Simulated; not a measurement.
Write the native input for the program that does the following.

```yaml
Task: single point
Functional: PBEsol
Potentials_or_basis: all-electron LAPW, scalar-relativistic
Cutoff: 273 eV (chosen from the basis error)
Basis_error_allowed: 0.001 eV/atom
k_mesh: 7 × 7 × 7
Occupations: fermi-dirac, width 0.05 eV
Spin: no spin polarisation
```

Crystal: Sn2Ir.

```xyz
3
Lattice="0.0000 3.1690 3.1690 3.1690 0.0000 3.1690 3.1690 3.1690 0.0000" Properties=species:S:1:pos:R:3 pbc="T T T"
Ir    0.0000    0.0000    0.0000
Sn    4.7535    4.7535    4.7535
Sn    1.5845    1.5845    1.5845
```

The input as run:

input.yaml

```yaml
crystal:
  lattice:
    - [0.0, 3.169, 3.169]
    - [3.169, 0.0, 3.169]
    - [3.169, 3.169, 0.0]
  atoms:
    - { symbol: Ir, position: [0.0, 0.0, 0.0] }
    - { symbol: Sn, position: [0.75, 0.75, 0.75] }
    - { symbol: Sn, position: [0.25, 0.25, 0.25] }
kpoints:
  mp_grid: { grid: [7, 7, 7] }
scf:
  occupations: { method: fermi_dirac, width: 0.05 }
hamiltonian:
  xc: pbesol
  pseudopotentials: { kind: all_electron, lapw: { basis_error: 0.001 } }
output:
  forces: true
  stress: true
  eigenvalues: true
  populations: true
```

Potentials or basis: all-electron LAPW, scalar-relativistic.

The run is started by

```bash
$ dft run input.yaml --threads 2 --pin off --max-ram 8192MiB --backend cpu --events-out ev --progress --plain --runs-dir out
```

It gave:

| Property | Result |
| --- | --- |
| Pressure | 0.2 GPa |
| Band gap on the k mesh | none (metal or under the smearing width) |

Run time: 11 s on 2 threads of Arm Neoverse V1, with other jobs on the host, peak memory 0.42 GiB.
